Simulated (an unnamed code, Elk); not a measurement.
# Where the states of AlN lie

```xyz
2
Lattice="0.0000 1.9780 1.9780 1.9780 0.0000 1.9780 1.9780 1.9780 0.0000" Properties=species:S:1:pos:R:3 pbc="T T T"
Al    0.0000    0.0000    0.0000
N     1.9780    1.9780    1.9780
```

The cell comes from COD entry 1523095, which wasn't checked; take it as a given geometry.

Computed with DFT, PBE, all-electron APW+lo, Dirac cores, scalar-relativistic bands in Elk 11.2.3 with local patches.

Settings: a Γ-centred 10×10×10 k mesh, Fermi–Dirac smearing of 0.0272 eV, R·Kmax = 8 on the mean sphere radius, lmax = 10, no spin polarisation; local orbitals for empty d or f shells were added to the species files; the unnamed code's LAPW agrees with Elk's plain run of this crystal within 0.15 eV in the gap (where the two part, Elk's levels and gaps are left out).

Task: Which of the resolved shells contributes most in the top eV of the valence band?

Result: N p, with 62 % of all states there; Al d follows with 3 %.

Task: Tabulate the density of states.

Result: States per eV and cell, averaged over 0.4 eV, from -8.7 to 5.8 eV, with energies (bin centres) from the valence-band top; empty bins are left out. The partial columns, the largest 3 alone, are parts inside the muffin-tin spheres by angular momentum, or the part between the spheres (interstitial), summed over atoms of an element.
| E (eV) | total | N p | interstitial | Al p |
| --- | --- | --- | --- | --- |
| -8.6 | 0.04 | 0.01 | 0.02 | 0.00 |
| -8.2 | 0.17 | 0.05 | 0.08 | 0.00 |
| -7.8 | 0.31 | 0.10 | 0.16 | 0.01 |
| -7.4 | 0.65 | 0.21 | 0.33 | 0.04 |
| -7.1 | 1.15 | 0.37 | 0.56 | 0.08 |
| -6.7 | 0.97 | 0.32 | 0.46 | 0.06 |
| -6.3 | 0.43 | 0.14 | 0.19 | 0.02 |
| -5.9 | 0.35 | 0.12 | 0.15 | 0.01 |
| -5.5 | 0.49 | 0.18 | 0.22 | 0.03 |
| -5.1 | 0.60 | 0.23 | 0.27 | 0.04 |
| -4.7 | 0.59 | 0.23 | 0.26 | 0.04 |
| -4.4 | 0.59 | 0.24 | 0.25 | 0.04 |
| -4.0 | 0.60 | 0.26 | 0.25 | 0.04 |
| -3.6 | 0.70 | 0.31 | 0.29 | 0.05 |
| -3.2 | 0.94 | 0.44 | 0.37 | 0.06 |
| -2.8 | 1.17 | 0.58 | 0.45 | 0.07 |
| -2.4 | 1.18 | 0.61 | 0.44 | 0.07 |
| -2.0 | 1.21 | 0.65 | 0.43 | 0.06 |
| -1.7 | 1.22 | 0.70 | 0.42 | 0.04 |
| -1.3 | 1.06 | 0.63 | 0.35 | 0.03 |
| -0.9 | 0.67 | 0.41 | 0.21 | 0.02 |
| -0.5 | 0.37 | 0.23 | 0.11 | 0.01 |
| -0.1 | 0.11 | 0.07 | 0.03 | 0.00 |
| 5.3 | 0.01 | 0.00 | 0.01 | 0.00 |
| 5.7 | 0.08 | 0.00 | 0.04 | 0.00 |

Wall time of the runs with 2 atoms in the input: unnamed code, 7.7 s on one thread (processor not recorded). Some hosts were shared, so the times are rough. The unnamed code was a development build.
